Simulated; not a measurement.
Convergence test, NaIn

Method: DFT PBEsol, scalar-relativistic, plane waves, PAW.

```yaml
crystal:
  lattice:
    - [0.00000, 3.66600, 3.66600]
    - [3.66600, 0.00000, 3.66600]
    - [3.66600, 3.66600, 0.00000]
  atoms:
    - { symbol: Na, position: [0.00000, 0.00000, 0.00000] }
    - { symbol: Na, position: [0.25000, 0.25000, 0.25000] }
    - { symbol: In, position: [0.50000, 0.50000, 0.50000] }
    - { symbol: In, position: [0.75000, 0.75000, 0.75000] }
```

| Item | Value |
| --- | --- |
| Γ-centred k-mesh | 10×10×10 |
| occupation rule | Gaussian smearing, 0.1 eV |
| spin treatment | unpolarised |
| valence charge of the PAW sets | Na 9, In 13 |

The atoms stay fixed while the plane-wave cutoff is varied. ΔE is the energy extrapolated to zero smearing, less that of the reference run (500 eV). The cell isn't necessarily relaxed at this level. Pressure is positive in compression and holds a correction for the finite cutoff (Pulay stress).

**Question.** Tried: 250, 300, 350, 420, 500 eV. From which plane-wave cutoff on does the energy per atom stay within 100, 10 and 1 meV of the reference?

**Answer.** 300 for 100 meV, 350 for 10 meV, 420 for 1 meV. The reference itself isn't shown to be converged.

| cutoff (eV) | ΔE (meV/atom) | P (GPa) | plane waves at Γ |
| --- | --- | --- | --- |
| 250 | 677 | -0.13 | 893 |
| 300 | 57.4 | -0.24 | 1211 |
| 350 | 2.84 | -0.21 | 1459 |
| 420 | 0.54 | -0.21 | 1917 |
| 500 | 0.00 | -0.21 | 2445 |

1 further run of this set didn't finish or converge.

Run times: 5 timed runs behind this (PBEsol single point; inputs of 4 atoms) took 1.8 to 4.2 s of wall time each (median 2.8 s), on 2 threads (processor not recorded). The program was a development build.
